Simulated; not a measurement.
# CaS (Oldhamite): equation of state with PBEsol

CaS (Oldhamite):

```
Ca S
1.0
     0.00000    2.84300    2.84300
     2.84300    0.00000    2.84300
     2.84300    2.84300    0.00000
Ca S
1 1
Direct
  0.00000 0.00000 0.00000
  0.50000 0.50000 0.50000
```

| Quantity | Value |
| --- | --- |
| Program | unnamed code |
| Task | equation of state |
| Functional | PBEsol |
| Potentials or basis | all-electron LAPW, scalar-relativistic |
| Basis error allowed | 0.0005 eV/atom |
| k mesh | 8 × 8 × 8 |
| Occupations | fermi-dirac, width 0.05 eV |
| Spin | no spin polarisation |

* Equilibrium volume: 22.34 Å³/atom
* Bulk modulus: 62 GPa
* Pressure derivative of the bulk modulus: 4.2

Energy against volume, from the lowest point:
```tsv
volume (Å³/atom)	energy (meV/atom)
21.600	4.74
22.060	0.43
22.519	0.00
22.979	3.07
23.439	9.29
23.898	18.33
24.358	29.91
```

All runs of the series together: 24 s on 1 thread of Arm Neoverse V2, with other jobs on the host.
